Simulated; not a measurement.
Crystal: Bi2SO2.

```xyz
10
Lattice="3.8773 0.0000 0.0000 0.0000 11.9637 0.0000 0.0000 0.0000 3.8426" Properties=species:S:1:pos:R:3 pbc="T T T"
Bi    0.3128    4.2605    0.0000
Bi    3.5645    7.7032    0.0000
Bi    2.2514    1.7213    1.9213
Bi    1.6259   10.2424    1.9213
S     1.9386    5.9818    1.9213
S     0.0000    0.0000    0.0000
O     0.2288    2.9803    1.9213
O     3.6485    8.9834    1.9213
O     2.1674    3.0016    0.0000
O     1.7099    8.9621    0.0000
```

The cell comes from a database or a generator and needn't be the stable form of this composition.

Program: an electronic-structure code. Alike in all runs: task band structure; potentials or basis built-in PAW; no spin polarisation; cell as given.

Question: Order these runs on this cell by their band gap on the k mesh, lowest first.
A. level r2SCAN; k mesh 5 × 3 × 5; cutoff (eV) 500; smearing fermi-dirac 0.05 eV; points for each segment of the path 10
B. level HSE06; k mesh 6 × 2 × 6; cutoff (eV) 420; smearing fixed; level hse06; run kind scf
C. level PBE0; k mesh 6 × 2 × 6; cutoff (eV) 420; smearing fixed; level pbe0; run kind scf
D. level LDA; k mesh 6 × 2 × 6; cutoff (eV) 420; smearing fixed; level lda; run kind scf

Answer: D (0.77 eV), A (1.23 eV), B (1.54 eV), C (2.17 eV).

Caveats: spin-orbit coupling is left out, which as a rule narrows the gap of such compounds by several tenths of an eV.

A k mesh can miss the band edges.

Not every run made on this cell is shown here.

Run times: 4 timed runs behind this (inputs of 10 atoms) took 11 s to 2.3 min of wall time each, on 2 to 4 threads of AMD EPYC 7R13 (Zen 3) or AMD EPYC 7R43 (Zen 3), plus one NVIDIA H100 GPU for 2 of the runs. For example: LDA band structure, 11 s on 2 threads; PBE0 band structure, 2.3 min on one NVIDIA H100 GPU, with 2 threads. This isn't a like-for-like benchmark. The hosts were shared, so the times are rough. The program was a development build.
